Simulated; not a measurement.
# RbH, one cell by several methods

```
Rb H
1.0
    -0.09055    2.97322    2.97322
     2.97322   -0.09055    2.97322
     2.97322    2.97322   -0.09055
Rb H
1 1
Direct
  0.00000 0.00000 0.00000
  0.50000 0.50000 0.50000
```

Atom numbers follow the list: Rb1, H2.

The cell is COD entry 9008709, as deposited and not checked against the literature; nothing was relaxed. The listed cell was then made from it by scaling, straining or moving an atom.

All numbers are computed: DFT, PBE, PAW with the program's default frozen-core files, scalar-relativistic; DFT, PBE, all-electron LAPW, scalar-relativistic.

For PAW: a Γ-centred 9×9×9 k mesh, Fermi–Dirac smearing of 0.01 eV, cutoff 420 eV, no spin polarisation. LAPW targets a basis error of 1 meV/atom. The runs share mesh, smearing and spin set-up. Plane-wave (PAW) pressures include the program's estimate of the Pulay term.

Stress and pressure are positive in compression.

The change that made this cell: equal xy, yz and zx engineering shear strains of -3 %.

PAW results:

| quantity | PAW |
| --- | --- |
| pressure (GPa) | 0.07 |
| stress yz (GPa) | 0.22 |
| stress xz (GPa) | 0.22 |
| stress xy (GPa) | 0.22 |
| band gap (eV) | 3.010 |

Q: What does full-potential LAPW give for the same quantities?

A: 
| quantity | LAPW |
| --- | --- |
| pressure (GPa) | 0.07 |
| stress yz (GPa) | 0.22 |
| stress xz (GPa) | 0.22 |
| stress xy (GPa) | 0.22 |
| band gap (eV) | 3.010 |

Cost: of two timed runs behind this (inputs of 2 atoms), the shorter took 4.3 s of wall time and the longer 5.8 s, on one thread (processor not recorded). Launch command: `dft run input.yaml --threads 1 --pin off --max-ram 2048MiB --backend cpu --events-out ev --progress --plain --runs-dir out`. The program was a development build.
